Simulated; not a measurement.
Cu2O with Ni replacing Cu, one structure, two calculations

Cell: a supercell of Cu2O (cuprite type, Pn-3m) built from a structure deposited in the COD, with the ions relaxed around the defect (PBE).

```
Ni Cu O
1.0
     8.52000    0.00000    0.00000
     0.00000    8.52000    0.00000
     0.00000    0.00000    8.52000
Ni Cu O
1 31 16
Direct
  0.12500 0.12500 0.12500
  0.12500 0.12500 0.62500
  0.12500 0.62500 0.12500
  0.12500 0.62500 0.62500
  0.62500 0.12500 0.12500
  0.62500 0.12500 0.62500
  0.62500 0.62500 0.12500
  0.62500 0.62500 0.62500
  0.12467 0.37399 0.37399
  0.12500 0.36884 0.88116
  0.12500 0.88116 0.36884
  0.12533 0.87601 0.87601
  0.62491 0.37463 0.37463
  0.62500 0.37534 0.87466
  0.62500 0.87466 0.37534
  0.62509 0.87537 0.87537
  0.37399 0.37399 0.12467
  0.37463 0.37463 0.62491
  0.36884 0.88116 0.12500
  0.37534 0.87466 0.62500
  0.88116 0.36884 0.12500
  0.87466 0.37534 0.62500
  0.87601 0.87601 0.12533
  0.87537 0.87537 0.62509
  0.37399 0.12467 0.37399
  0.36884 0.12500 0.88116
  0.37463 0.62491 0.37463
  0.37534 0.62500 0.87466
  0.88116 0.12500 0.36884
  0.87601 0.12533 0.87601
  0.87466 0.62500 0.37534
  0.87537 0.62509 0.87537
  0.00113 0.00113 0.00113
  0.00040 0.00040 0.49966
  0.00040 0.49966 0.00040
  0.00029 0.49970 0.49970
  0.49966 0.00040 0.00040
  0.49970 0.00029 0.49970
  0.49970 0.49970 0.00029
  0.49972 0.49972 0.49972
  0.24887 0.24887 0.24887
  0.24960 0.24960 0.75034
  0.24960 0.75034 0.24960
  0.24971 0.75030 0.75030
  0.75034 0.24960 0.24960
  0.75030 0.24971 0.75030
  0.75030 0.75030 0.24971
  0.75028 0.75028 0.75028
```

Sites (sets of like atoms) are named by element and the number of their first atom in this list.

First run. All values are calculated (DFT, PBE, plane waves and PAW, scalar-relativistic, collinear spin, 420 eV cutoff, Γ-centred 2×2×2 k-points, Fermi–Dirac smearing 0.01 eV, cell charge +1), not measured. Start moments as typed (μB): 2 on each Ni, none on the rest.

```csv
site,atom,V_zz (10²¹ V/m²),η,m (μB)
Ni,1,6.73,0.00,0.58
Cu2,2,-5.19,0.14,0.01
Cu4,4,-5.10,0.05,0.00
Cu8,8,-5.11,0.00,-0.01
Cu9,9,-4.62,0.01,0.02
Cu10,10,-4.66,0.12,0.05
Cu13,13,-4.93,0.08,0.01
Cu14,14,-5.00,0.04,0.00
O33,33,-0.60,0.00,0.03
O34,34,1.10,0.35,0.01
O36,36,-0.078,0.47,0.00
```

Second run. The same atoms and settings, except that the functional is r2SCAN and the cutoff is 500 eV.

Task: Given the first result, estimate the second.

Result: 

```json
{"site": "Ni", "atom": "1", "V_zz": "4.75", "η": "0.00", "change of V_zz": "-1.98", "m (μB)": "0.69"}
{"site": "Cu2", "atom": "2", "V_zz": "-7.79", "η": "0.07", "change of V_zz": "-2.60", "m (μB)": "0.00"}
{"site": "Cu4", "atom": "4", "V_zz": "-7.62", "η": "0.04", "change of V_zz": "-2.52", "m (μB)": "-0.01"}
{"site": "Cu8", "atom": "8", "V_zz": "-7.54", "η": "0.00", "change of V_zz": "-2.43", "m (μB)": "-0.01"}
{"site": "Cu9", "atom": "9", "V_zz": "-7.23", "η": "0.00", "change of V_zz": "-2.61", "m (μB)": "0.01"}
{"site": "Cu10", "atom": "10", "V_zz": "-6.92", "η": "0.16", "change of V_zz": "-2.26", "m (μB)": "0.06"}
{"site": "Cu13", "atom": "13", "V_zz": "-7.41", "η": "0.03", "change of V_zz": "-2.48", "m (μB)": "0.01"}
{"site": "Cu14", "atom": "14", "V_zz": "-7.46", "η": "0.04", "change of V_zz": "-2.46", "m (μB)": "0.00"}
{"site": "O33", "atom": "33", "V_zz": "-0.82", "η": "0.00", "change of V_zz": "-0.22", "m (μB)": "0.01"}
{"site": "O34", "atom": "34", "V_zz": "1.11", "η": "0.27", "change of V_zz": "+0.01", "m (μB)": "0.01"}
{"site": "O36", "atom": "36", "V_zz": "-0.069", "η": "0.32", "change of V_zz": "+0.01", "m (μB)": "0.00"}
```

The largest change of V_zz is on Cu9, from -4.62 to -7.23. In per cent, |V_zz| changes by -29 on Ni, +48 to +57 on Cu (all sites that start above 2). Sites with |V_zz| of 0.02 or less aren't listed. The absolute magnetisation of the cell goes from 1.5 to 1.7 μB.

The defect repeats with the cell of 48 atoms, so it feels its images: sites between two images don't show the values beside a lone defect, and zeros or small values of η there can come from the images' arrangement. Cu carries a gradient in the pure host already, so the values there aren't the defect's effect alone. The relaxation keeps the site symmetry -3m of the start, so the impurity can't leave its site, and an angle of 180° at it is imposed, not found; a distortion that would localise the partly filled state isn't explored. A uniform background compensates the cell's charge. The defect cell has no gap above 0.1 eV on its mesh, so the values can hang on the smearing and the k-mesh. Semilocal functionals underestimate gradients at Cu(I) with two or three neighbours, in Cu₂O by a fifth to nearly a half. With these PAW files V_zz is typically within 2 to 3 % of all-electron values, but misses above 10 % occur on Ni. The run lost most of its start moments on Ni; a state with other moments may lie lower.
For the second run: The program didn't check the stability of this electronic state in full, so a lower one may lie near.

Of two timed runs behind this (inputs of 48 atoms), the shorter took 6.1 min of wall time and the longer 7.6 min, on 4 threads of Arm Neoverse V2. Launch command: `dft run input.yaml --threads 4 --pin off --max-ram 10240MiB --backend cpu --events-out ev --progress --plain --runs-dir out`. The machines were shared with other jobs. The program was a development build.
